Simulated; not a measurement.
The system is CuPd (Skaergaardite).

```
Pd Cu
1.0
     2.98800    0.00000    0.00000
     0.00000    2.98800    0.00000
     0.00000    0.00000    2.98800
Pd Cu
1 1
Direct
  0.50000 0.50000 0.50000
  0.00000 0.00000 0.00000
```

Base run:

| Quantity | Value |
| --- | --- |
| Program | unnamed code |
| Functional | PBEsol |
| Potentials or basis | all-electron LAPW, non-relativistic |
| Cutoff | 296 eV |
| Density cutoff | 1185 eV |
| Basis error allowed | 0.001 eV/atom |
| k mesh | 9 × 9 × 9 |
| Occupations | fermi-dirac, width 0.05 eV |
| Spin | no spin polarisation |

Its results: pressure 2.4 GPa.

Q: After a change of settings the same cell gave: pressure -4.6 GPa. Which change was it?
A. functional from PBEsol to LDA; potentials or basis from all-electron LAPW, non-relativistic to all-electron LAPW, scalar-relativistic
B. functional from PBEsol to r2SCAN; potentials or basis from all-electron LAPW, non-relativistic to all-electron LAPW, scalar-relativistic
C. potentials or basis from all-electron LAPW, non-relativistic to all-electron LAPW, scalar-relativistic; occupations from fermi-dirac, width 0.05 eV to gaussian, width 0.05 eV

A: C.

Caveats: relativity is left out, which matters for the heavier elements (some runs).

Not every run made on this cell is shown here.

Wall time of the runs with 2 atoms in the input: PBEsol band structure (3 runs), 4.6 to 5.2 s each; LDA band structure, 14 s; r2SCAN single point, 16 s; PBEsol single point (2 runs), 14 to 22 s each. They ran on one thread of various AMD EPYC, Arm Neoverse and Intel Xeon processors. This isn't a like-for-like benchmark. The hosts were shared, and the program was a development build.
